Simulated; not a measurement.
## HgTe: the change of energy less free atoms and pressure with volume scale

Results calculated with an electronic-structure code, not measured. Periodic Kohn-Sham DFT of a crystal at fixed atoms, scaled to volume_scale times the given cell; pressure positive in compression, energy less spherical unpolarised free atoms, largest_vzz the field gradient of largest size among the nuclei.

The cell before it is scaled or strained (space group Fm-3m, No. 225):
```
cell vectors (Å)
   0.0000     2.9215     2.9215
   2.9215     0.0000     2.9215
   2.9215     2.9215     0.0000
atoms (fractions of the cell vectors)
Hg  0.00000  0.00000  0.00000
Te  0.50000  0.50000  0.50000
```

Settings of every row: method all-electron LAPW; functional PBE; relativity scalar; k mesh 10x10x10; filling fermi-dirac; smearing width 0.08 eV; basis error target 1 meV/atom; nucleus gaussian.

Atom start moment: 0 on all atoms.

Limits: no spin-orbit coupling on heavy atoms.

| row | volume scale | V (Å³/atom) | energy less free atoms (eV/atom) | pressure (GPa) |
| --- | --- | --- | --- | --- |
| 1 | 0.94 | 23.439 | -1.4474 | 17.298 |
| 2 | 0.9405 | 23.452 | -1.4488 | 17.23 |
| 3 | 0.96 | 23.938 | ? | ? |
| 4 | 0.98 | 24.437 | -1.5393 | 12.418 |
| 5 | 0.99 | 24.686 | -1.5578 | 11.358 |
| 6 | 1 | 24.935 | -1.5747 | 10.354 |
| 7 | 1.01 | 25.185 | -1.5901 | 9.405 |
| 8 | 1.02 | 25.434 | -1.604 | 8.507 |
| 9 | 1.04 | 25.933 | -1.6279 | 6.855 |
| 10 | 1.06 | 26.432 | -1.6468 | 5.376 |

Question: what energy less free atoms and pressure should row 3 give?

Worked fit of energy less free atoms. Take u = (V_r/V)^(2/3) − 1 with V_r = 24.935 Å³ an atom, which is twice the finite (Eulerian) strain; such expansions in the strain, on which the Birch-Murnaghan equation of state is built, carry the rest volume and the bulk modulus. The shown rows have u = 0.04211, 0.04172, 0.01354, 0.00671, 0, -0.00663, -0.01312, -0.02582, -0.03812. Least squares give energy less free atoms = −1.57468 + 2.4205 × u + 14.069 × u² + 5.5 × u³ eV/atom; a parabola predicts inner rows, each left out in turn, worse (root mean square 8e-05 against 2.2e-05 eV/atom). All shown rows lie on it to the printed digit. The withheld row has u = 0.02758, so the fit gives −1.57468 + 2.4205 × (0.02758) + 14.069 × (0.02758)² + 5.5 × (0.02758)³ = -1.4971 eV/atom.

The calculation gave -1.4972 eV/atom. The fit lies 0.0001 eV/atom (0.05 % of the column's range) above it, one unit of the last digit.

Worked fit of pressure. Take u = (V_r/V)^(2/3) − 1 with V_r = 24.935 Å³ an atom, which is twice the finite (Eulerian) strain; such expansions in the strain, on which the Birch-Murnaghan equation of state is built, carry the rest volume and the bulk modulus. The shown rows have u = 0.04211, 0.04172, 0.01354, 0.00671, 0, -0.00663, -0.01312, -0.02582, -0.03812. Least squares give pressure = 10.356 + 146.416 × u + 425.89 × u² + 309 × u³ GPa; a parabola predicts inner rows, each left out in turn, worse (root mean square 0.0049 against 0.0019 GPa). The rows lie off it by -0.002, 0.002, 0.001, 0.000, -0.002, 0.001, -0.001, 0.001, 0.000. The withheld row has u = 0.02758, so the fit gives 10.356 + 146.416 × (0.02758) + 425.89 × (0.02758)² + 309 × (0.02758)³ = 14.725 GPa.

The calculation gave 14.724 GPa. The fit lies 0.001 GPa (0.0084 % of the column's range) above it, one unit of the last digit.

Cost: 10 timed runs behind this (inputs of 2 atoms) took 8 to 16 s of wall time each (median 10 s), on one thread of Intel Xeon 6975P-C (Granite Rapids), where recorded. Some hosts were shared, and the program was a development build.
